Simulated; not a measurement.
# How much do the gradients of CaLa2S4 depend on the method?

Cell: a computed structure from the Materials Project (it need not be an observed phase), atoms as given.

```cif
data_CaLa2S4
_symmetry_space_group_name_H-M 'I-42d'
_symmetry_Int_Tables_number 122
_cell_length_a 8.6821
_cell_length_b 8.6821
_cell_length_c 8.7419
_cell_angle_alpha 90.000
_cell_angle_beta 90.000
_cell_angle_gamma 90.000
loop_
_atom_site_label
_atom_site_type_symbol
_atom_site_symmetry_multiplicity
_atom_site_Wyckoff_symbol
_atom_site_fract_x
_atom_site_fract_y
_atom_site_fract_z
Ca Ca 4 a 0.0000 0.0000 0.0000
La La 8 d 0.8693 0.2500 0.6250
S S 16 e 0.5719 0.3195 0.8043
```

One atom of each set is listed; the run and its k-mesh use a cell of 14 atoms with edges of 7.54, 7.54, 7.54 Å.

First run. Method: Kohn–Sham DFT, PBE, plane waves and PAW, scalar-relativistic, 420 eV cutoff, Γ-centred 5×5×5 k-points, Fermi–Dirac smearing 0.02 eV.

```json
{"site": "Ca", "V_zz (10²¹ V/m²)": "1.84", "η": "0.00"}
{"site": "La", "V_zz (10²¹ V/m²)": "7.66", "η": "0.13"}
{"site": "S", "V_zz (10²¹ V/m²)": "-1.83", "η": "0.60"}
```

Second run. The same atoms and settings, except that the functional is r2SCAN and the cutoff is 500 eV.

Problem. Given the first result, estimate the second.

Solution. 

```
site   V_zz     η  change of V_zz
  Ca   1.94  0.00           +0.10
  La   7.80  0.12           +0.14
   S  -1.74  0.57           +0.09
```

The largest change of V_zz is on La, from 7.66 to 7.80. In per cent, |V_zz| changes by +6 on Ca, +2 on La, -5 on S (all sites that start above 0.5).

Without spin–orbit coupling (the program notes it for La) the gradients can shift by some per cent, and by up to a factor of two, as the program warns.

Timing: of two timed runs behind this (inputs of 14 atoms), the shorter took 2.1 min of wall time and the longer 4.3 min, on one thread of Arm Neoverse N1. Launch command: `dft run input.yaml --threads 1 --pin off --max-ram 2560MiB --backend cpu --events-out ev --progress --plain --runs-dir out`. The hosts were shared with other jobs. The program was a development build.
